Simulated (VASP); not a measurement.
# MoP (P-6m2) in VASP: a series of runs

Aim: see how the results for MoP move with the level of theory and the settings. Levels: PW91+D4, PBE+ULG+U, PBE, LDA+U. Tasks: electrostatic potential, single point, relaxation of cell and atoms.

Program: VASP 6.6.1. These are calculated values, not measurements. Logs are shortened: lines on timing, memory, paths and dates and some standing lists are left out, and cuts for length are marked.

### 1 The crystal as given

Symmetry: P-6m2, No. 187, hexagonal system. The conventional cell has a = 3.223 Å, b = 3.223 Å, c = 3.191 Å, α = 90.00°, β = 90.00°, γ = 120.00°. Mo (site symmetry -6m2) is surrounded by 6 P at 2.45 Å. Around P (site symmetry -6m2) lie 6 Mo at 2.45 Å.

### 2 Electrostatic potential, PW91+D4, spin-orbit coupling, no magnetisation (atoms moved at random, drawn with an rms of 0.15 Å)

INCAR reads:

```
PREC     = Accurate       # precision mode
ENCUT    = 520            # plane-wave cutoff, eV
EDIFF    = 1E-7           # SCF threshold, eV
ISMEAR   = 0              # smearing method
SIGMA    = 0.05           # smearing width, eV
LREAL    = F              # projectors in reciprocal space
LASPH    = T              # aspherical terms in the spheres
NELM     = 80             # most SCF steps
ALGO     = Fast           # electronic algorithm
ISIF     = 2              # what is computed and relaxed
LWAVE    = F              # write WAVECAR
LCHARG   = T              # write CHGCAR
MAGMOM   = 0 0 0 0 0 0    # initial moments
LORBIT   = 11             # projections on sites
LSORBIT  = T              # spin-orbit coupling
GGA_COMPAT= F            
LMAXMIX  = 4              # l up to which the mixer works
GGA      = 91             # functional
IVDW     = 13             # dispersion correction
VDW_S6   = 1.0          
VDW_S8   = 0.77283111   
VDW_A1   = 0.39581542   
VDW_A2   = 4.93405761   
LVHAR    = T
```

KPOINTS reads:

```
Automatic mesh
0
Gamma
  7 7 6
```

POSCAR reads:

```
MoP
3.223
    1.000000000000      0.000000000000      0.000000000000
   -0.500000000000      0.866025403785      0.000000000000
    0.000000000000      0.000000000000      0.990071362085
Mo P
1 1
Direct
   -0.0660420000      0.0209950000      0.0172870000
    0.2935560000      0.6188140000      0.5446300000
```

Potentials or basis: VASP PAW PBE potentials, release 54 (Mo_sv, P).

Command:

```console
$ cat potpaw_PBE.54/Mo_sv/POTCAR potpaw_PBE.54/P/POTCAR > POTCAR
$ mpirun -np 1 vasp_ncl > vasp.out
```

OUTCAR:

```text
PREC = Accurate
   ENCUT = 520
   EDIFF = 1E-7
   ISMEAR = 0
   LREAL = F
   LASPH = T
   NELM = 80
   ISIF = 2
   LORBIT = 11
   LSORBIT = T
   GGA = 91
   IVDW = 13

 ion  position               nearest neighbor table
   1  0.934  0.021  0.017-   2 2.26   2 2.35   2 2.38   2 2.47   2 2.61   2 2.71
   2  0.294  0.619  0.545-   1 2.26   1 2.35   1 2.38   1 2.47   1 2.61   1 2.71

  LATTYP: Found a hexagonal cell.
 ALAT       =     3.2230000000
 C/A-ratio  =     0.9900713621

  Lattice vectors:

 A1 = (   3.2230000000,   0.0000000000,   0.0000000000)
 A2 = (  -1.6115000000,   2.7911998764,   0.0000000000)
 A3 = (   0.0000000000,   0.0000000000,   3.1910000000)

Analysis of symmetry for initial positions (statically):
=====================================================================
 Subroutine PRICEL returns:
 Original cell was already a primitive cell.

 Routine SETGRP: Setting up the symmetry group for a
 hexagonal supercell.

 Subroutine GETGRP returns: Found  1 space group operations
 (whereof  1 operations were pure point group operations)
 out of a pool of 24 trial point group operations.

The static configuration has the point symmetry C_1 .

Analysis of symmetry for dynamics (positions and initial velocities):
=====================================================================
 Subroutine PRICEL returns:
 Original cell was already a primitive cell.

 Routine SETGRP: Setting up the symmetry group for a
 hexagonal supercell.

 Subroutine GETGRP returns: Found  1 space group operations
 (whereof  1 operations were pure point group operations)
 out of a pool of 24 trial point group operations.

The dynamic configuration has the point symmetry C_1 .

Analysis of structural, dynamic, and magnetic symmetry:
=====================================================================
 Subroutine PRICEL returns:
 Original cell was already a primitive cell.

 Routine SETGRP: Setting up the symmetry group for a
 hexagonal supercell.

[... 1362 lines left out ...]
  --------------------------------------------------------------------------------------
  -------------------------------------------------------------------------------------
  Total      -0.71648     2.23182     1.65488     1.53858    -0.78953     0.42548
  in kB     -39.98850   124.56359    92.36326    85.87235   -44.06575    23.74709
  external pressure =       58.98 kB  Pullay stress =        0.00 kB

 VOLUME and BASIS-vectors are now :
 -----------------------------------------------------------------------------
  energy-cutoff  :      520.00
  volume of cell :       28.71
      direct lattice vectors                 reciprocal lattice vectors
     3.223000000  0.000000000  0.000000000     0.310269935  0.179134430  0.000000000
    -1.611500000  2.791199876  0.000000000     0.000000000  0.358268861  0.000000000
     0.000000000  0.000000000  3.191000000     0.000000000  0.000000000  0.313381385

 POSITION                                       TOTAL-FORCE (eV/Angst)
 -----------------------------------------------------------------------------------
      2.97631      0.05860      0.05516         2.057112     -2.677051      1.364754
     -0.05109      1.72723      1.73791        -2.057112      2.677051     -1.364754
 -----------------------------------------------------------------------------------
    total drift:                               -0.000052      0.000030     -0.000026

  FREE ENERGIE OF THE ION-ELECTRON SYSTEM (eV)
  ---------------------------------------------------
  free  energy   TOTEN  =       -18.1331933843 eV

  energy  without entropy=      -18.1324759715  energy(sigma->0) =      -18.13283468

 Spin-Orbit-Coupling matrix elements

 Ion:    1  E_soc:     -0.1963884
 l=   1
     0.0000000    -0.0298644    -0.0301412
    -0.0298644     0.0000000    -0.0298635
    -0.0301412    -0.0298635     0.0000000
 l=   2
     0.0000000    -0.0005393     0.0000000    -0.0006034    -0.0024969
    -0.0005393     0.0000000    -0.0012905    -0.0006426    -0.0005325
     0.0000000    -0.0012905     0.0000000    -0.0015739     0.0000000
    -0.0006034    -0.0006426    -0.0015739     0.0000000    -0.0006462
    -0.0024969    -0.0005325     0.0000000    -0.0006462     0.0000000
 l=   3
     0.0000000     0.0000000     0.0000000     0.0000000     0.0000000     0.0000000     0.0000000
     0.0000000     0.0000000     0.0000000     0.0000000     0.0000000     0.0000000     0.0000000
     0.0000000     0.0000000     0.0000000     0.0000000     0.0000000     0.0000000     0.0000000
     0.0000000     0.0000000     0.0000000     0.0000000     0.0000000     0.0000000     0.0000000
     0.0000000     0.0000000     0.0000000     0.0000000     0.0000000     0.0000000     0.0000000
     0.0000000     0.0000000     0.0000000     0.0000000     0.0000000     0.0000000     0.0000000
     0.0000000     0.0000000     0.0000000     0.0000000     0.0000000     0.0000000     0.0000000

 Ion:    2  E_soc:     -0.0013233
 l=   1
     0.0000000    -0.0002306    -0.0002269
    -0.0002306     0.0000000    -0.0002042
    -0.0002269    -0.0002042     0.0000000
 l=   2
     0.0000000     0.0000000     0.0000000     0.0000000     0.0000000
     0.0000000     0.0000000     0.0000000     0.0000000     0.0000000
     0.0000000     0.0000000     0.0000000     0.0000000     0.0000000
     0.0000000     0.0000000     0.0000000     0.0000000     0.0000000
     0.0000000     0.0000000     0.0000000     0.0000000     0.0000000
 l=   3
     0.0000000     0.0000000     0.0000000     0.0000000     0.0000000     0.0000000     0.0000000
     0.0000000     0.0000000     0.0000000     0.0000000     0.0000000     0.0000000     0.0000000
     0.0000000     0.0000000     0.0000000     0.0000000     0.0000000     0.0000000     0.0000000
     0.0000000     0.0000000     0.0000000     0.0000000     0.0000000     0.0000000     0.0000000
     0.0000000     0.0000000     0.0000000     0.0000000     0.0000000     0.0000000     0.0000000
     0.0000000     0.0000000     0.0000000     0.0000000     0.0000000     0.0000000     0.0000000
     0.0000000     0.0000000     0.0000000     0.0000000     0.0000000     0.0000000     0.0000000

 total charge

# of ion       s       p       d       tot
------------------------------------------
    1        2.277   6.199   4.192  12.668
    2        1.026   1.521   0.000   2.547
--------------------------------------------------
tot          3.303   7.720   4.192  15.215

 magnetization (x)

# of ion       s       p       d       tot
------------------------------------------
    1        0.000   0.000   0.000   0.000
    2       -0.000  -0.000   0.000  -0.000
--------------------------------------------------
tot         -0.000  -0.000   0.000   0.000

 magnetization (y)

# of ion       s       p       d       tot
------------------------------------------
    1       -0.000   0.000  -0.000  -0.000
    2       -0.000   0.000   0.000   0.000
--------------------------------------------------
tot         -0.000   0.000  -0.000  -0.000

 magnetization (z)

# of ion       s       p       d       tot
------------------------------------------
    1       -0.000   0.000  -0.000  -0.000
    2        0.000   0.000   0.000   0.000
--------------------------------------------------
tot          0.000   0.000  -0.000  -0.000
```

OSZICAR:

```text
N       E                     dE             d eps       ncg     rms          rms(c)
DAV:   1     0.162630067775E+03    0.16263E+03   -0.10738E+04 15328   0.144E+03
DAV:   2    -0.122753703831E+02   -0.17491E+03   -0.17111E+03 17464   0.413E+02
DAV:   3    -0.180879056132E+02   -0.58125E+01   -0.56998E+01 19550   0.687E+01
DAV:   4    -0.181603139450E+02   -0.72408E-01   -0.72191E-01 17214   0.731E+00
DAV:   5    -0.181611123322E+02   -0.79839E-03   -0.79810E-03 18156   0.801E-01    0.228E+01
RMM:   6    -0.171901398532E+02    0.97097E+00   -0.38710E+00 15426   0.154E+01    0.646E+00
RMM:   7    -0.171821560088E+02    0.79838E-02   -0.33177E-01 18685   0.421E+00    0.344E+00
RMM:   8    -0.171778689501E+02    0.42871E-02   -0.60639E-02 18589   0.181E+00    0.772E-01
RMM:   9    -0.171774220902E+02    0.44686E-03   -0.14074E-02 19017   0.850E-01    0.228E-01
RMM:  10    -0.171775336328E+02   -0.11154E-03   -0.34615E-03 19879   0.403E-01    0.135E-01
RMM:  11    -0.171775061725E+02    0.27460E-04   -0.82586E-04 17247   0.276E-01    0.646E-02
RMM:  12    -0.171774877160E+02    0.18457E-04   -0.21338E-04 18292   0.126E-01    0.216E-02
RMM:  13    -0.171774890074E+02   -0.12914E-05   -0.32719E-05 19836   0.472E-02    0.111E-02
RMM:  14    -0.171774894103E+02   -0.40287E-06   -0.70839E-06 18767   0.209E-02    0.273E-03
RMM:  15    -0.171774895056E+02   -0.95266E-07   -0.12284E-06 17693   0.950E-03    0.245E-03
RMM:  16    -0.171774895280E+02   -0.22454E-07   -0.36764E-07 15341   0.451E-03
   1 F= -.18133193E+02 E0= -.18132835E+02  d E =-.717413E-03  mag=     0.0000    -0.0000     0.0000
```

Run time: 5.2 min. Hardware: 1 thread of Intel Xeon Platinum 8488C (Sapphire Rapids), shared host; peak memory 0.43 GiB.

What came out:

```
Free energy                                           : -18.1332 eV
Pressure                                              : 5.9 GPa
Largest force                                         : 3.642 eV/Å
Valence electrons inside the program's atomic spheres : Mo 12.67; P 2.55
Dispersion energy per atom                            : -0.478 eV
```

Forces in eV/Å, atoms in the order of the input:
```
Mo   2.057 -2.677  1.365
P   -2.057  2.677 -1.365
```

Caveat: the PAW data sets were made with another functional, which shifts forces and pressure a little.

(Continued in part 2 of 3.)
